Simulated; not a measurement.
## LaN: the effect of functional

The system is LaN.

```
La N
1.0
     4.51716    0.00000    0.00000
     0.00000    4.51716    0.00000
     0.00000    0.00000    3.80554
La N
2 2
Direct
  0.00000 0.50000 0.73851
  0.50000 0.00000 0.26149
  0.00000 0.00000 0.00000
  0.50000 0.50000 0.00000
```

The cell comes from a database or a generator and needn't be the stable form of this composition.

The cell isn't the ideal one: volume scaled by 1.04.

Alike in all runs:

| Property | Result |
| --- | --- |
| Program | unnamed code |
| Task | single point |
| Potentials or basis | built-in PAW |
| k mesh | 6 × 6 × 7 |
| Occupations | fermi-dirac, width 0.05 eV |
| Spin | no spin polarisation |

| functional | cutoff | gap on the mesh (eV) | pressure (GPa) | largest force (eV/Å) |
| --- | --- | --- | --- | --- |
| r2SCAN | 500 eV (not typed: the program's choice for these potentials) | 2.00 | -5.0 | 0.42 |
| LDA | 420 eV (not typed: the program's choice for these potentials) | ? | ? | ? |
| PBEsol | 420 eV (not typed: the program's choice for these potentials) | 1.51 | -7.8 | 0.57 |

Q: What does the run with functional LDA give?

A: gap on the mesh 1.49 eV; pressure -10.2 GPa; largest force 0.67 eV/Å.

Caveats: odd divisions of the mesh miss points on the zone boundary, where band edges often lie, so the gap on the mesh can be too wide; spin-orbit coupling is left out, which moves the levels of the heavy elements; the PAW data sets come from PBE, with cores solved anew for the run's functional, which leaves a small shift of forces and pressure; the magnetic or orbital state may not be the lowest (some runs).

A k mesh can miss the band edges.

Wall time of the runs with 4 atoms in the input: LDA single point, 5 s; PBEsol single point, 5.8 s; r2SCAN single point, 9.8 s. They ran on one thread of Intel Xeon at 2.3 GHz. Launch command: `dft run input.yaml --threads 1 --pin off --max-ram 3584MiB --backend cpu --events-out ev --progress --plain --runs-dir out`. The times give a sense of scale, and aren't a controlled comparison. The hosts were shared with other jobs. The program was a development build.
